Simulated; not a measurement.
## Pressure against volume: YbPd

```cif
data_structure
_symmetry_space_group_name_H-M 'Pm-3m'
_symmetry_Int_Tables_number 221
_cell_length_a 3.4470
_cell_length_b 3.4470
_cell_length_c 3.4470
_cell_angle_alpha 90.000
_cell_angle_beta 90.000
_cell_angle_gamma 90.000
_cell_volume 40.96
loop_
_atom_site_label
_atom_site_type_symbol
_atom_site_symmetry_multiplicity
_atom_site_Wyckoff_symbol
_atom_site_fract_x
_atom_site_fract_y
_atom_site_fract_z
_atom_site_occupancy
Yb1 Yb 1 b 0.50000 0.50000 0.50000 1
Pd1 Pd 1 a 0.00000 0.00000 0.00000 1
```

The runs use the primitive cell with vectors (3.447, 0.000, 0.000), (0.000, 3.447, 0.000), (0.000, 0.000, 3.447) Å, to which the k mesh refers.

It takes space group Pm-3m (No. 221, cubic). Conventional cell: a = 3.447 Å, b = 3.447 Å, c = 3.447 Å, α = 90.00°, β = 90.00°, γ = 90.00°. Yb (site symmetry m-3m) has 8 Pd at 2.99 Å as nearest neighbours. Around Pd (site symmetry m-3m) lie 8 Yb at 2.99 Å.

The cell is COD entry 1523885, as deposited and not checked against the literature; nothing was relaxed.

Spin polarisation is left out, and whether a magnetic state lies lower isn't shown here. Semilocal functionals without U also describe localised f shells poorly.

Spin–orbit coupling is left out, though it moves levels of the heavy atoms by tenths of an eV or more.

Computed with DFT, PBE, all-electron LAPW, scalar-relativistic.

For LAPW: a Γ-centred 11×11×11 k mesh, Fermi–Dirac smearing of 0.03 eV, basis error target 0.25 meV/atom, no spin polarisation.

The cell above is scaled evenly, with fractional coordinates and shape held.

| V/V(cell) | V (Å³/atom) | P, LAPW (GPa) |
| --- | --- | --- |
| 0.9405 | 19.260 | 9.70 |
| 0.9800 | 20.069 | ? |
| 1.0000 | 20.478 | ? |
| 1.0200 | 20.888 | 2.09 |
| 1.0600 | 21.707 | -0.60 |

Question: Fill in "P, LAPW (GPa)" for the row "1.0000".

Answer: 3.68.

Question: Give the missing entry: row "0.9800", column "P, LAPW (GPa)".

Answer: 5.48.

Question: What do Birch–Murnaghan fits to the pressures give?

Answer: LAPW: V0 = 21.51 Å³/atom, B0 = 66 GPa, B0′ = 5.1.

Cost: 5 timed runs behind this (inputs of 2 atoms) took 47 to 69 s of wall time each (median 52 s), on one thread (processor not recorded). Launch command: `dft run input.yaml --threads 1 --pin off --max-ram 3072MiB --backend cpu --events-out ev --progress --plain --runs-dir out`. The program was a development build.
